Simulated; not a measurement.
# HfTe2 (P-3m1): settings compared

Aim: see how the results for HfTe2 move with the level of theory and the settings. Levels: PBEsol, LDA. Tasks: band structure.

Everything below comes from runs of the program. Logs are shortened: lines on timing, memory, paths and dates and some standing lists are left out, and cuts for length are marked.

**1. The structure**

The structure is trigonal, space group P-3m1 (No. 164). Conventional cell: a = 3.992 Å, b = 3.992 Å, c = 7.032 Å, α = 90.00°, β = 90.00°, γ = 120.00°. Around Hf (site symmetry -3m) lie 6 Te at 2.89 Å. Te (site symmetry 3m) has 3 Hf at 2.89 Å as nearest neighbours.

The cell is a database's computed one.

**2. Band structure, PBEsol**

File input.yaml:

```yaml
crystal:
  lattice:
    - [3.9924001523, 0.0, 0.0]
    - [-1.9962000762, 3.457519954, 0.0]
    - [0.0, 0.0, 7.03236271]
  atoms:
    - { symbol: Hf, position: [0.0, 0.0, 0.0] }
    - { symbol: Te, position: [0.6666666667, 0.3333333333, 0.75269935] }
    - { symbol: Te, position: [0.3333333333, 0.6666666667, 0.24730065] }
kpoints:
  mp_grid: { grid: [8, 8, 4] }
  band_path:
    path:
      - [0.0, 0.0, 0.0]
      - [0.5, 0.0, 0.0]
      - [0.3333333333, 0.3333333333, 0.0]
      - [0.0, 0.0, 0.0]
      - [0.0, 0.0, 0.5]
      - [0.5, 0.0, 0.5]
      - [0.3333333333, 0.3333333333, 0.5]
      - [0.0, 0.0, 0.5]
    npoints: 6
scf:
  occupations: { method: fermi_dirac, width: 0.05 }
hamiltonian:
  xc: pbesol
  pseudopotentials: { kind: all_electron, lapw: { basis_error: 0.002 } }
output:
  forces: true
  stress: true
  eigenvalues: true
```

Potentials or basis: all-electron LAPW, scalar-relativistic.

Run with:

```
> dft run input.yaml --threads 2 --pin off --max-ram 8192MiB --backend cpu --events-out ev --progress --plain --runs-dir out
```

Output:

```text
Warning: RAYON_NUM_THREADS=2 ignored (pool sized by the plan → 2); use --threads N
LAPW: plane waves up to 7.706 Å⁻¹, error target 2.0e-3 eV per atom; small_component_spin mean_spin; Te in spheres of 1.407 Å, 24 of its electrons in bands, Dirac shells []; Hf in spheres of 1.480 Å, 36 of its electrons in bands, Dirac shells [] (how accurate: hamiltonian.pseudopotentials.lapw.basis_error, Limitations)
Engine: dft, x86_64-unknown-linux-gnu
Pseudopotentials: kind: all_electron
Pseudopotential: Hf, LAPW, valence charge 36, lapw/all_electron/scalar/gaussian/Hf, Koelling and Harmon's equation, gaussian nucleus
Pseudopotential: Te, LAPW, valence charge 24, lapw/all_electron/scalar/gaussian/Te, Koelling and Harmon's equation, gaussian nucleus
Functional definition: PBEsol
  exchange = pbesol_x
  correlation = pbesol_c
Crystal: 3 atoms, lattice volume = 97.073 Å³
Basis set: ecut = 226.24210865271664 eV, 725 PW (Γ), exchange–correlation at level 2
Bands: 51, of which v1, the nominal top of the filled ones, is band 42 counted from 1 (41 counted from 0)
Symmetry: 12 space group operations
Space group: P-3m1 (ITA 164), of the structure as read, at distance tolerance 4.6e-5 Å
k-points: 35 of 256
Non-local potential: Hf, projectors of the file, none
Non-local potential: Te, projectors of the file, none
Initial density: superposition of atomic densities (chi_scale 0.1, normalization cell, long waves kept (reshape's long-wave potential 0.21 eV rms))
Initial wavefunctions: plane waves of lowest kinetic energy (no species holds an atomic orbital)
Functional: x = pbesol(κ = 0.804, μ = 0.12345679012345678), c = pbesol(β = 0.046)
iter 1 solved again at ethr=9.22e-4 eV; its pass at ethr=1.00e-1 eV (dr2=7.75e-1 eV) is discarded
SCF iter   1: F=—  HF=-779741.481723 eV  |F-HF|=—  |Δ(HF+E_count)|=         —  Δρ=2.33e-2  dr2=7.76e-1  ethr=9.22e-4  ⟨swp⟩=2.2  Hψ=11215  notcnv=0
preconditioner: auto → LDOS  [metal: Δε(μ)=0.038 eV  Ē_g=12.335 eV  σ=0.050 eV  W_gap=0.19  n_scr=34 (ndim 8)  ℏωp=20.6 eV  f_vac=0.162  D(μ)=0.60/eV (n_scr^D=2)  β→1.0]
SCF iter   2: F=—  HF=-779741.471744 eV  |F-HF|=—  |Δ(HF+E_count)|=   9.98e-3  Δρ=1.31e-2  dr2=3.04e-1  ethr=9.22e-4  ⟨swp⟩=3.0  Hψ=5766  notcnv=0
iter 3 solved again at ethr=2.71e-5 eV; its pass at ethr=3.62e-4 eV (dr2=2.27e-2 eV) is discarded
SCF iter   3: F=—  HF=-779741.243054 eV  |F-HF|=—  |Δ(HF+E_count)|=   2.29e-1  Δρ=3.45e-3  dr2=2.28e-2  ethr=2.71e-5  ⟨swp⟩=2.0  Hψ=9278  notcnv=0
SCF iter   4: F=—  HF=-779741.193885 eV  |F-HF|=—  |Δ(HF+E_count)|=   4.92e-2  Δρ=1.66e-3  dr2=4.29e-3  ethr=2.71e-5  ⟨swp⟩=2.0  Hψ=5296  notcnv=0
SCF iter   5: F=—  HF=-779741.192052 eV  |F-HF|=—  |Δ(HF+E_count)|=         —  Δρ=3.68e-4  dr2=1.70e-4  ethr=5.10e-6  ⟨swp⟩=2.0  Hψ=5296  notcnv=0
the basis was enlarged: its passes take 149.2 KiB over the memory plan, 2 of 2 planned eigensolver slots
SCF iter   6: F=—  HF=-779741.192062 eV  |F-HF|=—  |Δ(HF+E_count)|=   1.01e-5  Δρ=7.50e-5  dr2=1.21e-5  ethr=2.03e-7  ⟨swp⟩=2.0  Hψ=5296  notcnv=0
SCF iter   7: F=—  HF=-779741.192061 eV  |F-HF|=—  |Δ(HF+E_count)|=   5.57e-7  Δρ=3.00e-5  dr2=1.59e-6  ethr=1.44e-8  ⟨swp⟩=2.3  Hψ=5310  notcnv=0
SCF iter   8: F=-779741.192062 eV  HF=-779741.192062 eV  |F-HF|=2.32e-8  |Δ(HF+E_count)|=   2.38e-7  Δρ=8.88e-6  dr2=4.84e-8  ethr=1.90e-9  ⟨swp⟩=2.0  Hψ=5296  notcnv=0
SCF 1 converged in 8 iterations: F = -779741.192062 eV  dr2 = 4.84e-8
NSCF: frozen V_eff on 43 k-points
SCF converged after 8 iterations
Free energy (F): -779741.192062 eV
Harris-Foulkes:  -779741.192062 eV  (|F-HF|=2.32e-8)
Internal energy: -779741.185934 eV  (E = F + TS)
E sigma→0 (E₀):  -779741.188998 eV
Entropy (-TS):   -0.006127 eV (-2.042 meV/atom)
Fermi energy:    11.500261 eV
--- Per-component energies (eV) ---
  E_band       = -4291.856074
  E_kinetic    = 846614.510873
  E_xc         = -17713.907233
  E_electrostatic = -1608641.789574  (all electrons and nuclei)
  E_smearing   = -0.006127  (= −TS)
  E_closure    = 0.000000  (closes the sum)
  E_atoms      = -779723.903876  (free atoms, spherical and without spin; not in F)
  Σ components = -779741.192062   (vs F -779741.192062, Δ=0.00e0)
  Basis errors (estimates in eV, not in F): energy 8.2e-4 per atom: plane waves 7.4e-4 (4.3e-4 summed), levels above the bands 4.2e-67, relativity 3.3e-8, radial functions 7.9e-5, core shells 9.4e-7; eigenvalues (radial functions only) 1.9e-6; not estimated: angular momenta, meshes, grids; target (lapw.basis_error) 2.0e-3; muffin-tin radii Te 1.407 Å, Hf 1.480 Å
--- Forces (eV/Å), atoms counted from 1 ---
  atom   1  Hf     0.00000000    -0.00000000     0.00000000
  atom   2  Te     0.00000000     0.00000000     0.00810472
  atom   3  Te    -0.00000000    -0.00000000    -0.00810472
  max |Σ_I F_I| component: 1.16e-18 eV/Å
--- Stress (GPa, compression-positive) ---
       -2.450595      -0.000000       0.000000
       -0.000000      -2.450595       0.000000
        0.000000       0.000000      -1.058074
  P = ⅓ Tr σ = -1.9864 GPa (-19.864 kbar)
--- Band table (eV; the first three rows and the last of 35) ---
  k-point 0: bands = ["-190.6961", "-190.6961", "-190.6895", "-190.6650", "-190.6650", "-147.2250", "-147.2250", "-97.3353", "-97.3353", "-97.3353", "-97.3353", "-97.3191", "-97.3191", "-51.3893", "-24.7983", "-24.7983", "-24.7947", "-24.7947", "-24.7779", "-24.7779", "-24.7767", "-24.7767", "-24.7686", "-24.7676", "-19.9998", "-19.9897", "-19.9897", "-1.3982", "-1.3788", "-1.3751", "-1.3639", "-1.3639", "-1.3582", "-1.3582", "-0.5684", "0.7286", "6.5569", "9.3303", "9.3303", "11.3077", "11.8380", "11.8380", "12.3480", "12.3801", "12.3801", "15.5116", "15.5116", "15.5325", "15.8365", "18.7913", "18.7913"]
  k-point 1: bands = ["-190.6961", "-190.6961", "-190.6895", "-190.6650", "-190.6650", "-147.2250", "-147.2250", "-97.3353", "-97.3353", "-97.3353", "-97.3353", "-97.3191", "-97.3191", "-51.3893", "-24.7985", "-24.7985", "-24.7945", "-24.7945", "-24.7778", "-24.7778", "-24.7768", "-24.7768", "-24.7685", "-24.7678", "-19.9998", "-19.9897", "-19.9897", "-1.3984", "-1.3792", "-1.3751", "-1.3639", "-1.3639", "-1.3582", "-1.3582", "-0.4873", "0.5838", "6.9600", "9.3473", "9.3473", "10.2701", "11.7714", "11.7714", "12.3734", "12.3734", "12.6982", "15.6674", "15.6674", "15.9127", "16.4176", "18.8073", "18.8073"]
  k-point 2: bands = ["-190.6961", "-190.6961", "-190.6895", "-190.6650", "-190.6650", "-147.2250", "-147.2250", "-97.3353", "-97.3353", "-97.3353", "-97.3353", "-97.3191", "-97.3191", "-51.3893", "-24.7987", "-24.7987", "-24.7943", "-24.7943", "-24.7777", "-24.7777", "-24.7768", "-24.7768", "-24.7682", "-24.7681", "-19.9998", "-19.9897", "-19.9897", "-1.3986", "-1.3795", "-1.3751", "-1.3639", "-1.3639", "-1.3582", "-1.3582", "-0.3820", "0.4180", "7.5675", "9.3069", "9.3648", "9.3648", "11.7069", "11.7069", "12.3663", "12.3663", "12.8201", "15.8345", "15.8345", "16.0520", "17.4786", "18.7804", "18.7804"]
  k-point 34: bands = ["-190.6961", "-190.6961", "-190.6895", "-190.6650", "-190.6650", "-147.2250", "-147.2250", "-97.3353", "-97.3353", "-97.3353", "-97.3353", "-97.3191", "-97.3191", "-51.3878", "-24.7981", "-24.7947", "-24.7936", "-24.7926", "-24.7784", "-24.7783", "-24.7772", "-24.7766", "-24.7655", "-24.7653", "-20.0451", "-20.0259", "-19.9771", "-1.3891", "-1.3848", "-1.3683", "-1.3665", "-1.3653", "-1.3615", "-1.3582", "0.9457", "1.0503", "7.0545", "7.7169", "8.1466", "8.8425", "9.4306", "9.6674", "12.6697", "13.4311", "13.5551", "15.2303", "16.1297", "16.8819", "17.0536", "18.0550", "18.4334"]
```

It took 16 s on 2 threads of AMD EPYC 7R43 (Zen 3), shared host; peak memory 0.48 GiB.

Results:

| Item | Value |
| --- | --- |
| Free energy | -779741.1921 eV |
| Pressure | -2.0 GPa |
| Largest force | 0.008 eV/Å |
| Band gap along the path | none (metal or under the smearing width) |

Forces in eV/Å, atoms in the order of the input:
```
Hf   0.000  0.000  0.000
Te   0.000  0.000  0.008
Te   0.000  0.000 -0.008
```

Stress tensor (GPa, compression positive):
```
-2.45  0.00  0.00
 0.00 -2.45  0.00
 0.00  0.00 -1.06
```

Levels at the corners of the path, in eV from the Fermi level:
```csv
point,band 39,band 40,band 41,band 42,band 43,band 44,band 45,band 46
Γ,-2.17,-0.19,0.34,0.34,0.85,0.88,0.88,4.01
M,-2.60,-2.32,-2.18,-1.25,0.11,2.33,2.33,3.38
K,-3.60,-2.33,-2.33,-2.27,1.37,2.31,2.31,3.49
Γ,-2.17,-0.19,0.34,0.34,0.85,0.88,0.88,4.01
A,-2.14,-2.14,0.21,0.21,0.87,0.87,1.32,4.33
L,-2.56,-2.31,-1.31,-1.02,-0.08,2.33,2.34,3.73
H,-3.78,-2.71,-1.99,-1.99,1.47,1.82,1.82,4.22
A,-2.14,-2.14,0.21,0.21,0.87,0.87,1.32,4.33
```

Caveat: spin-orbit coupling is left out, which moves the levels of the heavy elements; this functional lacks dispersion, which binds the layers, so the pressure and a relaxed spacing across them are unreliable.

**3. Band structure, LDA**

input.yaml, as its differences from that of step 2:

```diff
@@ -25,3 +25,3 @@
 hamiltonian:
-  xc: pbesol
+  xc: lda
   pseudopotentials: { kind: all_electron, lapw: { basis_error: 0.002 } }
```

Potentials or basis: all-electron LAPW, scalar-relativistic.

Run with:

```
> dft run input.yaml --threads 2 --pin off --max-ram 8192MiB --backend cpu --events-out ev --progress --plain --runs-dir out
```

Wall time 15 s (2 threads of AMD EPYC 7R43 (Zen 3), shared host); peak memory 0.5 GiB.

It converged, with:

- Free energy: -779471.7659 eV
- Pressure: -3.7 GPa
- Largest force: 0.212 eV/Å
- Band gap along the path: none (metal or under the smearing width)

Forces on the atoms (eV/Å):
```
Hf   0.000  0.000  0.000
Te   0.000  0.000  0.212
Te   0.000  0.000 -0.212
```

Stress tensor (GPa, compression positive):
```
-4.04  0.00  0.00
 0.00 -4.04  0.00
 0.00  0.00 -2.92
```

Levels at the corners of the path, in eV from the Fermi level:
```tsv
point	band 40	band 41	band 42	band 43	band 44	band 45
Γ	-0.17	0.36	0.36	0.82	0.85	0.85
M	-2.28	-2.16	-1.21	0.11	2.27	2.27
K	-2.30	-2.30	-2.22	1.34	2.27	2.27
Γ	-0.17	0.36	0.36	0.82	0.85	0.85
A	-2.12	0.22	0.22	0.84	0.84	1.29
L	-2.29	-1.27	-0.98	-0.08	2.27	2.28
H	-2.67	-1.96	-1.96	1.43	1.79	1.79
A	-2.12	0.22	0.22	0.84	0.84	1.29
```

Caveat: spin-orbit coupling is left out, which moves the levels of the heavy elements.
